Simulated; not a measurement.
# CsHF2: the cell at several levels of theory, part 2 of 2

Plane waves. Earlier steps stand in the parts before.

## Step 3: Relaxation with r2SCAN

It starts from the cell of step 2.

File input.yaml:

```yaml
crystal:
  lattice:
    - [-3.136538533, 3.136538533, 3.9601830658]
    - [3.136538533, -3.136538533, 3.9601830658]
    - [3.136538533, 3.136538533, -3.9601830658]
  atoms:
    - { symbol: Cs, position: [0.75, 0.75, 0.0] }
    - { symbol: Cs, position: [0.25, 0.25, 0.0] }
    - { symbol: H, position: [0.5, 0.0, 0.5] }
    - { symbol: H, position: [0.0, 0.5, 0.5] }
    - { symbol: F, position: [0.3702559168, 0.8702559168, 0.2405118335] }
    - { symbol: F, position: [0.8702559168, 0.6297440832, 0.5] }
    - { symbol: F, position: [0.6297440832, 0.1297440832, 0.7594881665] }
    - { symbol: F, position: [0.1297440832, 0.3702559168, 0.5] }
kpoints:
  mp_grid: { grid: [6, 6, 6] }
hamiltonian:
  xc: r2scan
scf:
  occupations: { method: fermi_dirac, width: 0.02 }
relax:
  f_tol: 0.005
  cell: {}
```

The run is started by

```
dft run input.yaml --threads 4 --pin off --max-ram 5529MiB --backend cpu --events-out ev --progress --plain --runs-dir out
```

Output:

```text
Warning: RAYON_NUM_THREADS=4 ignored (pool sized by the plan → 4); use --threads N
Engine: dft, aarch64-unknown-linux-gnu
Pseudopotentials: kind: paw
Pseudopotential: Cs, paw, valence charge 9, recommended cutoff 500 eV (meta_gga), Cs.paw
Pseudopotential: H, paw, valence charge 1, recommended cutoff 500 eV (meta_gga), H.paw
Pseudopotential: F, paw, valence charge 7, recommended cutoff 500 eV (meta_gga), F.paw
Functional definition: r2SCAN
  parameter k0 = 0.174
  parameter k1 = 0.065
  parameter a1 = 4.9479
  exchange = r2scan_x(k0 = k0, k1 = k1, a1 = a1)
  correlation = r2scan_c
Crystal: 8 atoms, lattice volume = 155.839 Å³
Basis set: ecut = 500 eV, 3979 PW (Γ), exchange–correlation on 180×180×180 points (64 copies of the dense FFT grid, shifted against one another)
Bands: 32, of which v1, the nominal top of the filled ones, is band 24 counted from 1 (23 counted from 0)
Symmetry: 16 space group operations
Space group: I4/mcm (ITA 140), of the structure as read, at distance tolerance 5.4e-5 Å
k-points: 30 of 216
Non-local potential: Cs, projectors of the file, l = 0: 3, l = 1: 2, l = 2: 2, l = 3: 2
Non-local potential: H, projectors of the file, l = 0: 2, l = 1: 1
Non-local potential: F, projectors of the file, l = 0: 2, l = 1: 2, l = 2: 1
PAW form: soft (Blöchl's): semilocal exchange-correlation on the pseudo side does not see the compensation charge
PAW frozen core: Cs, regenerated for the run's functional (the file was generated under x = pbe(κ = 0.804, μ = 0.2195149727645171), c = pbe(β = 0.06672455060314922))
PAW frozen core: F, regenerated for the run's functional (the file was generated under x = pbe(κ = 0.804, μ = 0.2195149727645171), c = pbe(β = 0.06672455060314922))
PAW one-centre angular grid: Cs, 302 points (default); XC on 160 Gauss nodes
PAW one-centre angular grid: H, 302 points (default); XC on 160 Gauss nodes
PAW one-centre angular grid: F, 302 points (default); XC on 160 Gauss nodes
Initial density: superposition of atomic densities (neutral atoms: chi_scale 0, normalization atom), corrected by the library's trained network
Initial wavefunctions: pseudopotential atomic-orbital guess
Functional: x = r2scan, c = r2scan; τ floored in thin density (d = 2e-4 eV/Å³)
SCF iter   1: F=—  HF=-14650.319428 eV  |F-HF|=—  |Δ(HF+E_count)|=         —  Δρ=6.54e-3  dr2=6.78e-2  dr2_τ=1.60e-1  ethr=1.77e-3  ⟨swp⟩=8.2  Hψ=4919  notcnv=0  defer=1
preconditioner: auto → Resta (q_TF=auto, 2.242 Å⁻¹)  ε∞=2.5  [insulator: Δε(μ)=7.473 eV  Ē_g=16.969 eV  σ=0.020 eV  W_gap=1.00  n_scr=26 (ndim 8)  ℏωp=20.6 eV  f_vac=0.122  D(μ)=0.00/eV (n_scr^D=0)  ε∞_Penn≈2.5]
SCF iter   2: F=—  HF=-14650.419375 eV  |F-HF|=—  |Δ(HF+E_count)|=   9.99e-2  Δρ=3.03e-3  dr2=7.15e-3  dr2_τ=1.52e-3  ethr=1.41e-4  ⟨swp⟩=3.0  Hψ=2205  notcnv=0  defer=79
SCF iter   3: F=—  HF=-14650.417948 eV  |F-HF|=—  |Δ(HF+E_count)|=   1.43e-3  Δρ=1.09e-3  dr2=1.67e-3  dr2_τ=1.86e-4  ethr=1.49e-5  ⟨swp⟩=2.3  Hψ=1570  notcnv=0  defer=49
automatic band count: iteration 3 solves 31 bands in place of 32: the levels show a gap, and the empty bands left out lie too high to hold charge; the band table lists the bands solved (type scf.n_extra_bands for more)
SCF iter   4: F=—  HF=-14650.417453 eV  |F-HF|=—  |Δ(HF+E_count)|=   4.95e-4  Δρ=2.50e-4  dr2=6.33e-5  dr2_τ=6.72e-6  ethr=3.48e-6  ⟨swp⟩=2.3  Hψ=1596  notcnv=0  defer=49
SCF iter   5: F=—  HF=-14650.417553 eV  |F-HF|=—  |Δ(HF+E_count)|=   9.94e-5  Δρ=3.78e-5  dr2=2.77e-6  dr2_τ=3.51e-7  ethr=1.32e-7  ⟨swp⟩=2.0  Hψ=1567  notcnv=0  defer=49
SCF iter   6: F=—  HF=-14650.417554 eV  |F-HF|=—  |Δ(HF+E_count)|=   9.93e-7  Δρ=7.81e-6  dr2=1.17e-7  dr2_τ=1.09e-8  ethr=5.78e-9  ⟨swp⟩=2.0  Hψ=1399  notcnv=0  defer=49
SCF iter   7: F=-14650.417554 eV  HF=-14650.417554 eV  |F-HF|=3.75e-9  |Δ(HF+E_count)|=   1.58e-7  Δρ=1.48e-6  dr2=4.15e-9  dr2_τ=3.01e-10  ethr=2.08e-10  ⟨swp⟩=4.3  Hψ=3125  notcnv=0
SCF 1 converged in 7 iterations: F = -14650.417554 eV  dr2 = 4.15e-9
relax step   1: F+E_penalty+E_count = -14650.41755395 eV  Δ(F+E_penalty+E_count) = +0.000e0 eV  max|allowed force component| = 1.795e-1 eV/Å  Δτ_max = 0.0000 Å  P = -1.579 GPa  Ω = 155.839 Å³  (7 SCF iters, dr2 threshold 1.00e-7 eV, accepted)
Crystal: 8 atoms, lattice volume = 145.472 Å³
Basis set: ecut = 500 eV, 3679 PW (Γ), exchange–correlation on 180×180×180 points (64 copies of the dense FFT grid, shifted against one another)
Initial density: handed on by an earlier stage of this run
Initial wavefunctions: those handed on with the density
iter 1 solved again at ethr=5.79e-5 eV; its pass at ethr=3.10e-3 eV (dr2=2.78e-2 eV) is discarded
SCF iter   1: F=—  HF=-14650.604260 eV  |F-HF|=—  |Δ(HF+E_count)|=         —  Δρ=4.71e-3  dr2=2.88e-2  dr2_τ=2.17e-1  ethr=5.79e-5  ⟨swp⟩=2.1  Hψ=5171  notcnv=0
automatic band count: iteration 1 solves 28 bands in place of 32: the levels show a gap, and the empty bands left out lie too high to hold charge; the band table lists the bands solved (type scf.n_extra_bands for more)
preconditioner: auto → Resta (q_TF=auto, 2.268 Å⁻¹)  ε∞=2.7  [insulator: Δε(μ)=7.309 eV  Ē_g=16.166 eV  σ=0.020 eV  W_gap=1.00  n_scr=26 (ndim 8)  ℏωp=21.3 eV  f_vac=0.097  D(μ)=0.00/eV (n_scr^D=0)  ε∞_Penn≈2.7]
SCF iter   2: F=—  HF=-14650.466751 eV  |F-HF|=—  |Δ(HF+E_count)|=   1.38e-1  Δρ=2.12e-3  dr2=6.05e-3  dr2_τ=5.08e-4  ethr=5.79e-5  ⟨swp⟩=4.0  Hψ=1881  notcnv=0
SCF iter   3: F=—  HF=-14650.465668 eV  |F-HF|=—  |Δ(HF+E_count)|=   1.08e-3  Δρ=7.65e-4  dr2=1.24e-3  dr2_τ=5.28e-5  ethr=1.26e-5  ⟨swp⟩=2.3  Hψ=1426  notcnv=0
SCF iter   4: F=—  HF=-14650.465616 eV  |F-HF|=—  |Δ(HF+E_count)|=   5.22e-5  Δρ=1.72e-4  dr2=2.77e-5  dr2_τ=3.07e-6  ethr=2.59e-6  ⟨swp⟩=2.1  Hψ=1528  notcnv=0
SCF iter   5: F=—  HF=-14650.465726 eV  |F-HF|=—  |Δ(HF+E_count)|=   1.10e-4  Δρ=2.35e-5  dr2=8.77e-7  dr2_τ=9.48e-8  ethr=5.77e-8  ⟨swp⟩=2.0  Hψ=1596  notcnv=0
SCF iter   6: F=-14650.465728 eV  HF=-14650.465728 eV  |F-HF|=3.79e-8  |Δ(HF+E_count)|=   1.24e-6  Δρ=4.66e-6  dr2=2.44e-8  dr2_τ=2.55e-9  ethr=1.67e-9  ⟨swp⟩=4.2  Hψ=3010  notcnv=0
SCF 2 converged in 6 iterations: F = -14650.465728 eV  dr2 = 2.44e-8
relax step   2: F+E_penalty+E_count = -14650.46572755 eV  Δ(F+E_penalty+E_count) = -4.817e-2 eV  max|allowed force component| = 1.094e-1 eV/Å  Δτ_max = 0.0219 Å  P = -0.118 GPa  Ω = 145.472 Å³  energy of the carried Pulay correction = +4.723e-3 eV  (6 SCF iters, dr2 threshold 8.00e-7 eV, accepted)
Crystal: 8 atoms, lattice volume = 146.164 Å³
Basis set: ecut = 500 eV, 3711 PW (Γ), exchange–correlation on 180×180×180 points (64 copies of the dense FFT grid, shifted against one another)
iter 1 solved again at ethr=1.58e-6 eV; its pass at ethr=3.10e-3 eV (dr2=7.60e-4 eV) is discarded
SCF iter   1: F=—  HF=-14650.463697 eV  |F-HF|=—  |Δ(HF+E_count)|=         —  Δρ=1.23e-3  dr2=9.56e-4  dr2_τ=9.15e-3  ethr=1.58e-6  ⟨swp⟩=3.0  Hψ=4559  notcnv=0
automatic band count: iteration 1 solves 28 bands in place of 32: the levels show a gap, and the empty bands left out lie too high to hold charge; the band table lists the bands solved (type scf.n_extra_bands for more)
preconditioner: auto → Resta (q_TF=auto, 2.266 Å⁻¹)  ε∞=2.7  [insulator: Δε(μ)=7.342 eV  Ē_g=16.149 eV  σ=0.020 eV  W_gap=1.00  n_scr=26 (ndim 8)  ℏωp=21.3 eV  f_vac=0.107  D(μ)=0.00/eV (n_scr^D=0)  ε∞_Penn≈2.7]
SCF iter   2: F=—  HF=-14650.467544 eV  |F-HF|=—  |Δ(HF+E_count)|=   3.85e-3  Δρ=5.37e-4  dr2=1.14e-4  dr2_τ=3.05e-5  ethr=1.58e-6  ⟨swp⟩=2.0  Hψ=1680  notcnv=0
SCF iter   3: F=—  HF=-14650.467628 eV  |F-HF|=—  |Δ(HF+E_count)|=   8.38e-5  Δρ=2.63e-4  dr2=3.39e-5  dr2_τ=5.34e-6  ethr=2.37e-7  ⟨swp⟩=2.3  Hψ=1386  notcnv=0
SCF iter   4: F=—  HF=-14650.467632 eV  |F-HF|=—  |Δ(HF+E_count)|=   3.62e-6  Δρ=2.81e-5  dr2=7.96e-7  dr2_τ=5.90e-8  ethr=7.07e-8  ⟨swp⟩=2.3  Hψ=1479  notcnv=0
SCF iter   5: F=-14650.467632 eV  HF=-14650.467632 eV  |F-HF|=1.88e-8  |Δ(HF+E_count)|=   4.14e-7  Δρ=6.82e-6  dr2=5.90e-8  dr2_τ=1.32e-8  ethr=1.56e-9  ⟨swp⟩=4.4  Hψ=3014  notcnv=0
SCF 3 converged in 5 iterations: F = -14650.467632 eV  dr2 = 5.90e-8
relax step   3: F+E_penalty+E_count = -14650.46763223 eV  Δ(F+E_penalty+E_count) = -1.905e-3 eV  max|allowed force component| = 6.113e-3 eV/Å  Δτ_max = 0.0057 Å  P = -0.001 GPa  Ω = 146.164 Å³  energy of the carried Pulay correction = +4.391e-3 eV  (5 SCF iters, dr2 threshold 7.48e-7 eV, accepted)
Crystal: 8 atoms, lattice volume = 146.049 Å³
Basis set: ecut = 500 eV, 3695 PW (Γ), exchange–correlation on 180×180×180 points (64 copies of the dense FFT grid, shifted against one another)
iter 1 solved again at ethr=4.46e-8 eV; its pass at ethr=3.10e-3 eV (dr2=2.14e-5 eV) is discarded
SCF iter   1: F=—  HF=-14650.467490 eV  |F-HF|=—  |Δ(HF+E_count)|=         —  Δρ=1.84e-4  dr2=1.78e-5  dr2_τ=3.12e-4  ethr=4.46e-8  ⟨swp⟩=3.0  Hψ=4863  notcnv=0
automatic band count: iteration 1 solves 28 bands in place of 32: the levels show a gap, and the empty bands left out lie too high to hold charge; the band table lists the bands solved (type scf.n_extra_bands for more)
preconditioner: auto → Resta (q_TF=auto, 2.266 Å⁻¹)  ε∞=2.7  [insulator: Δε(μ)=7.331 eV  Ē_g=16.148 eV  σ=0.020 eV  W_gap=1.00  n_scr=26 (ndim 8)  ℏωp=21.3 eV  f_vac=0.106  D(μ)=0.00/eV (n_scr^D=0)  ε∞_Penn≈2.7]
SCF iter   2: F=—  HF=-14650.467651 eV  |F-HF|=—  |Δ(HF+E_count)|=   1.60e-4  Δρ=9.11e-5  dr2=3.49e-6  dr2_τ=7.26e-7  ethr=3.70e-8  ⟨swp⟩=2.3  Hψ=1671  notcnv=0
SCF iter   3: F=—  HF=-14650.467723 eV  |F-HF|=—  |Δ(HF+E_count)|=   7.21e-5  Δρ=2.78e-5  dr2=5.83e-7  dr2_τ=7.83e-8  ethr=7.28e-9  ⟨swp⟩=2.5  Hψ=1316  notcnv=0
SCF iter   4: F=—  HF=-14650.467723 eV  |F-HF|=—  |Δ(HF+E_count)|=   8.00e-8  Δρ=6.35e-6  dr2=2.89e-8  dr2_τ=2.46e-9  ethr=1.21e-9  ⟨swp⟩=2.2  Hψ=1417  notcnv=0
SCF iter   5: F=—  HF=-14650.467723 eV  |F-HF|=—  |Δ(HF+E_count)|=   2.59e-8  Δρ=1.94e-6  dr2=3.73e-9  dr2_τ=5.03e-10  ethr=6.01e-11  ⟨swp⟩=2.0  Hψ=1556  notcnv=0
SCF iter   6: F=-14650.467723 eV  HF=-14650.467723 eV  |F-HF|=1.04e-10  |Δ(HF+E_count)|=  9.40e-10  Δρ=5.95e-7  dr2=2.26e-10  dr2_τ=1.58e-11  ethr=4.87e-12  ⟨swp⟩=5.0  Hψ=3257  notcnv=0
SCF 4 converged in 6 iterations: F = -14650.467723 eV  dr2 = 2.26e-10
relax step   4: F+E_penalty+E_count = -14650.46772309 eV  Δ(F+E_penalty+E_count) = -9.085e-5 eV  max|allowed force component| = 1.218e-3 eV/Å  Δτ_max = 0.0011 Å  P = +0.005 GPa  Ω = 146.049 Å³  energy of the carried Pulay correction = +4.446e-3 eV  (6 SCF iters, dr2 threshold 2.34e-9 eV, accepted)
Initial wavefunctions: pseudopotential atomic-orbital guess (no wavefunctions were taken with the density)
iter 1 solved again at ethr=1.39e-7 eV; its pass at ethr=3.10e-3 eV (dr2=6.69e-5 eV) is discarded
SCF iter   1: F=—  HF=-14650.462375 eV  |F-HF|=—  |Δ(HF+E_count)|=         —  Δρ=2.29e-4  dr2=7.57e-6  dr2_τ=2.99e-5  ethr=1.39e-7  ⟨swp⟩=3.4  Hψ=8085  notcnv=0
preconditioner: auto → Resta (q_TF=auto, 2.266 Å⁻¹)  ε∞=2.6  [insulator: Δε(μ)=7.332 eV  Ē_g=17.014 eV  σ=0.020 eV  W_gap=1.00  n_scr=26 (ndim 8)  ℏωp=21.3 eV  f_vac=0.106  D(μ)=0.00/eV (n_scr^D=0)  ε∞_Penn≈2.6]
SCF iter   2: F=—  HF=-14650.462386 eV  |F-HF|=—  |Δ(HF+E_count)|=   1.11e-5  Δρ=1.14e-4  dr2=2.12e-6  dr2_τ=3.59e-6  ethr=1.58e-8  ⟨swp⟩=2.4  Hψ=1480  notcnv=0
SCF iter   3: F=—  HF=-14650.462469 eV  |F-HF|=—  |Δ(HF+E_count)|=   8.29e-5  Δρ=2.82e-5  dr2=3.33e-7  dr2_τ=1.48e-7  ethr=4.42e-9  ⟨swp⟩=2.0  Hψ=1680  notcnv=0
SCF iter   4: F=—  HF=-14650.462469 eV  |F-HF|=—  |Δ(HF+E_count)|=   4.74e-8  Δρ=2.01e-6  dr2=2.10e-9  dr2_τ=7.54e-10  ethr=6.93e-10  ⟨swp⟩=2.0  Hψ=1680  notcnv=0
SCF iter   5: F=-14650.462469 eV  HF=-14650.462469 eV  |F-HF|=7.64e-11  |Δ(HF+E_count)|=   2.66e-9  Δρ=3.16e-7  dr2=5.67e-11  dr2_τ=2.19e-11  ethr=1.00e-12  ⟨swp⟩=4.1  Hψ=4464  notcnv=0
SCF 5 converged in 5 iterations: F = -14650.462469 eV  dr2 = 5.67e-11
relax step   5: F+E_penalty+E_count = -14650.46246944 eV  Δ(F+E_penalty+E_count) = +5.254e-3 eV  max|allowed force component| = 2.676e-3 eV/Å  Δτ_max = 0.0000 Å  P = +0.025 GPa  Ω = 146.049 Å³  stress off target by 3.11e-2 GPa  SCF on the basis re-selected at this cell (its energy is not comparable with the rows above)  (5 SCF iters)
basis re-selected at this cell: Δ(F+E_penalty+E_count) = +5.254e-3 eV, ΔP = +0.020 GPa vs the last step (what re-selecting the basis moved, of the pressure what is left beyond the Pulay correction that the steps carried, after the strain that the cell walked since its last selection, with what the two solves' SCF thresholds leave and, on support functions, any second-order correction that the steps lacked; it is no measure of the basis error at this ecutwfc). This SCF's stress stands 3.11e-2 GPa from its target on what of the cell is left free (relax.cell.stress_tol is 5.00e-2 GPa) and its largest allowed force component is 2.68e-3 eV/Å (relax.f_tol is 5.00e-3 eV/Å): within both
SCF converged after 5 iterations
Free energy (F): -14650.462469 eV
Harris-Foulkes:  -14650.462469 eV  (|F-HF|=7.64e-11)
Internal energy: -14650.462469 eV  (E = F + TS)
E sigma→0 (E₀):  -14650.462469 eV
Fermi energy:    3.882262 eV
--- Per-component energies (eV) ---
  E_band       = -311.196587
  E_kinetic    = 1146.336004
  E_local      = -3283.247601  (includes V_loc(G=0)·N_el)
  E_nonlocal   = 352.431981
  E_hartree    = 1255.892378
  E_xc         = -662.481378
  E_vxc        = -771.148978  (∫ρ·V_xc dr)
  E_paw        = -10999.339929  (= ΣΔE_a)
  E_vpaw       = -317.891663  (= ΣTr[D̂ρ^β])
  E_aug_tail   = 0.003547  (compensation charges beyond the density's cutoff)
  E_vtau       = 50.535073  (kinetic-family band-sum trace: ∫τ·v_τ [+ j·A + Jᵃ·Aᵃ] dr)
  E_ewald      = -2460.031662
  E_core_change = -0.025808  (= ΣΔE_core)
  E_smearing   = -0.000000  (= −TS)
  E_closure    = -0.000000  (closes the sum)
  Σ components = -14650.462469   (vs F -14650.462469, Δ=0.00e0)
--- Forces (eV/Å), atoms counted from 1 ---
  atom   1  Cs     0.00000000     0.00000000     0.00000000
  atom   2  Cs     0.00000000     0.00000000     0.00000000
  atom   3  H     -0.00000000    -0.00000000     0.00000000
  atom   4  H     -0.00000000     0.00000000     0.00000000
  atom   5  F     -0.00267637    -0.00267637     0.00000000
  atom   6  F      0.00267637    -0.00267637    -0.00000000
  atom   7  F      0.00267637     0.00267637     0.00000000
  atom   8  F     -0.00267637     0.00267637    -0.00000000
  max |Σ_I F_I| component: 4.34e-18 eV/Å
--- Stress (GPa, compression-positive) ---
        0.031073       0.000000       0.000000
        0.000000       0.031073       0.000000
        0.000000       0.000000       0.012280
  P = ⅓ Tr σ = 0.0248 GPa (0.248 kbar)
--- Relaxed structure (4 steps of the walk, 4 accepted, 1 SCFs on fresh bases) ---
  F+E_penalty+E_count = -14650.46246944 eV   max|allowed force component| = 2.676e-3 eV/Å   (the final SCF, on the basis selected at the relaxed cell)
  cell:  # Å, volume = 146.0492 Å³
    - [-3.0564638275449667, 3.0564638275449667, 3.9084153382924836]
    - [3.0564638275449667, -3.0564638275449667, 3.9084153382924836]
    - [3.0564638275449667, 3.0564638275449667, -3.9084153382924836]
  atoms:
    - { symbol: Cs, position: [0.75, 0.75, -5.61711106607652e-20] }
    - { symbol: Cs, position: [0.24999999999999997, 0.24999999999999997, -5.617111066076472e-20] }
    - { symbol: H, position: [0.49999999999999994, -8.857752065735925e-20, 0.49999999999999994] }
    - { symbol: H, position: [3.240640999659505e-20, 0.49999999999999994, 0.49999999999999994] }
    - { symbol: F, position: [0.3683085497168399, 0.8683085497168399, 0.2366170994336799] }
    - { symbol: F, position: [0.8683085497168399, 0.63169145028316, 0.4999999999999999] }
    - { symbol: F, position: [0.6316914502831599, 0.13169145028315993, 0.76338290056632] }
    - { symbol: F, position: [0.13169145028315998, 0.3683085497168399, 0.5] }
```

Wall time 17 s (4 threads of Arm Neoverse V2, shared host); peak memory 0.81 GiB.

The path of the relaxation:

| step | energy change (meV/atom) | largest force (eV/Å) | pressure (GPa) | volume (Å³/atom) |
| --- | --- | --- | --- | --- |
| 1 | 0.0 | 0.1795 | -1.58 | 19.480 |
| 2 | -6.0 | 0.1094 | -0.12 | 18.184 |
| 3 | -6.3 | 0.0061 | 0.00 | 18.270 |
| 4 | -6.3 | 0.0012 | 0.00 | 18.256 |
| 5 | -5.6 | 0.0027 | 0.02 | 18.256 |

Step 5 solves the same cell on a plane-wave basis chosen anew, so the energy can jump there without a move.

The table lists every geometry solved, with passes on a fresh basis, whose energies don't compare exactly with the rows above.

|  | before | after | change |
| --- | --- | --- | --- |
| a (Å) | 6.273 | 6.113 | -2.55 % |
| c (Å) | 7.920 | 7.817 | -1.31 % |
| volume (Å³/atom) | 19.480 | 18.256 | -6.28 % |
| shortest distance (Å) | 1.151 | 1.138 | -1.09 % |
| space group | I4/mcm | I4/mcm | same |

## Step 4: All levels compared

What follows sums up all 2 parts.

| level | a (Å) | c (Å) | volume (Å³/atom) | space group | SCF geometries |
| --- | --- | --- | --- | --- | --- |
| PBE | 6.273 | 7.920 | 19.480 | I4/mcm | 9 |
| r2SCAN | 6.113 | 7.817 | 18.256 | I4/mcm | 5 |

In words: From the start to the first minimum the volume moved by +7.3 %. r2SCAN gives the smallest cell and PBE the largest; they differ by 6.7 % in volume, a mean of 2.2 % in length.
